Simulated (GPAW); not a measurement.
Runs of GPAW 26.7.0 on Cu3Ge. It takes space group P-6m2 (No. 187, hexagonal). Conventional cell: a = 2.728 Å, b = 2.728 Å, c = 8.269 Å, α = 90.00°, β = 90.00°, γ = 120.00°. Ge (site symmetry -6m2) is surrounded by 6 Cu at 2.65 Å and 6 Ge at 2.73 Å. Around Cu (site symmetry 3m) lie 9 Cu at 2.55 to 2.73 Å and 3 Ge at 2.65 Å. Cu (site symmetry -6m2) is surrounded by 12 Cu at 2.55 to 2.73 Å. The cell comes from a database or a generator and needn't be the stable form of this composition.

| level | gap on the mesh (eV) | pressure (GPa) | relaxed volume (Å³/atom) | largest force (eV/Å) |
| --- | --- | --- | --- | --- |
| PBEsol+D4 | none | 0.1 | 12.55 | 0.01 |
| PBEsol+D3 | none | 0.0 | (a) | - |
| PBEsol+D3(BJ)+ATM | none | 0.0 | 12.46 | 0.02 |
| PBEsol | none | 0.2 | (b) | 0.01 |
| PBEsol+D3(BJ) | none | -0.1 | 12.34 | 0.01 |

Alike in all rows: task relaxation of cell and atoms; potentials or basis PAW data sets generated in the run's folder for this functional, pw; no spin polarisation; cell relaxed; k mesh 7 × 7 × 2; cutoff (eV) 600; smearing fermi-dirac 0.05 eV; the mesh is coarse, so values aren't converged.

Estimate the missing entries.

(a) 12.38; (b) 12.88.

Caveats: all runs use coarse meshes; with these Cu and Au data sets, volumes or pressures lay over 1.5 % or 2 GPa off other programs in two to four cells of ten; the real-space grid changes only in steps as the cell moves; pairwise dispersion overbinds metals, which lowers pressure and volume (some runs).

A k mesh can miss the band edges, and the runs leave out spin-orbit coupling on Ge.

A gap of «none» marks a metal or a gap under the smearing width.

Time and hardware: 5 timed runs behind this (inputs of 4 atoms) took 2.7 to 4.4 min of wall time each (median 3.4 min), on one thread of Arm Neoverse V1. Among them: PBEsol+D3 cell relaxation, 3.1 min; PBEsol+D3(BJ) cell relaxation, 3.4 min; PBEsol cell relaxation, 3.4 min; PBEsol+D4 cell relaxation, 4.4 min. This isn't a like-for-like benchmark. The hosts were shared with other jobs, which can slow a run.
